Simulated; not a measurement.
**PH3O4 — 17O NMR of the central transition**

Cell: a structure deposited in the COD, ions relaxed with PBE at fixed cell.

```cif
data_PH3O4
_symmetry_space_group_name_H-M 'P2_1/c'
_symmetry_Int_Tables_number 14
_cell_length_a 5.7572
_cell_length_b 4.8310
_cell_length_c 11.5740
_cell_angle_alpha 90.000
_cell_angle_beta 95.274
_cell_angle_gamma 90.000
loop_
_atom_site_label
_atom_site_type_symbol
_atom_site_symmetry_multiplicity
_atom_site_Wyckoff_symbol
_atom_site_fract_x
_atom_site_fract_y
_atom_site_fract_z
H1 H 4 e 0.4829 0.6351 0.1772
H5 H 4 e 0.8649 0.4912 0.1716
H9 H 4 e 0.2781 0.9302 0.0532
P P 4 e 0.2093 0.3130 0.1420
O17 O 4 e 0.2828 0.1854 0.2598
O21 O 4 e 0.3256 0.6042 0.1281
O25 O 4 e 0.9406 0.3529 0.1196
O29 O 4 e 0.2806 0.1322 0.0381
```

One atom of each set is listed.

Level of theory: DFT, PBE, plane waves and PAW, scalar-relativistic, 420 eV cutoff, Γ-centred 4×4×2 k-points, Fermi–Dirac smearing 0.02 eV.

17O has I = 5/2 and Q = -25.58 mb (Pyykkö 2018); at 11.7 T its Larmor frequency is ν₀ = 67.6 MHz. Only the quadrupole interaction is simulated: positions count from each site's isotropic chemical shift, and J coupling is left out, as are shift anisotropy and dipolar coupling, which fast spinning averages.

(1) What does the 17O spectrum (fast magic-angle spinning) show for each site?

## Answers

(1) 

| site | first shell | C_Q (MHz) | η | P_Q (MHz) | δ_QIS (ppm) | breadth (kHz) |
| --- | --- | --- | --- | --- | --- | --- |
| O17 | 1 P at 1.52 Å; also 2 H at 1.49–1.54 Å | -5.63 | 0.44 | 5.80 | -44.2 | 6.93 |
| O21 | 1 H at 1.03 Å, 1 P at 1.57 Å; also 1 H at 1.81 Å | -6.94 | 0.88 | 7.80 | -79.9 | 12.1 |
| O25 | 1 H at 1.02 Å, 1 P at 1.56 Å, angle 117° | -7.16 | 0.74 | 7.78 | -79.6 | 12.3 |
| O29 | 1 H at 0.99 Å, 1 P at 1.57 Å, angle 114° | -7.81 | 0.79 | 8.59 | -97.0 | 14.9 |

δ_QIS = −(ν_Q²/30ν₀²)[I(I+1) − 3/4](1 + η²/3) × 10⁶ ppm with ν_Q = 3|C_Q|/[2I(2I−1)]; it falls as 1/B₀² in ppm, and the breadth as 1/B₀ in kHz.

The broadest static pattern spans 49 kHz. The table holds for spinning faster than that; slower spinning leaves sidebands.

At O17 V_zz points along its bond to P (within 2°). At O25 V_zz runs parallel to the line that joins its two neighbours (within 4°).

The relaxation (8 steps) took 2.8 min of wall time (2.8 min of CPU time) and 0.8 GiB at its peak, on 1 thread of Arm Neoverse V2 (aarch64; 8 cores open to the job, memory cap 3.0 GiB, no GPU), a shared host with a load of 0.3 a core.
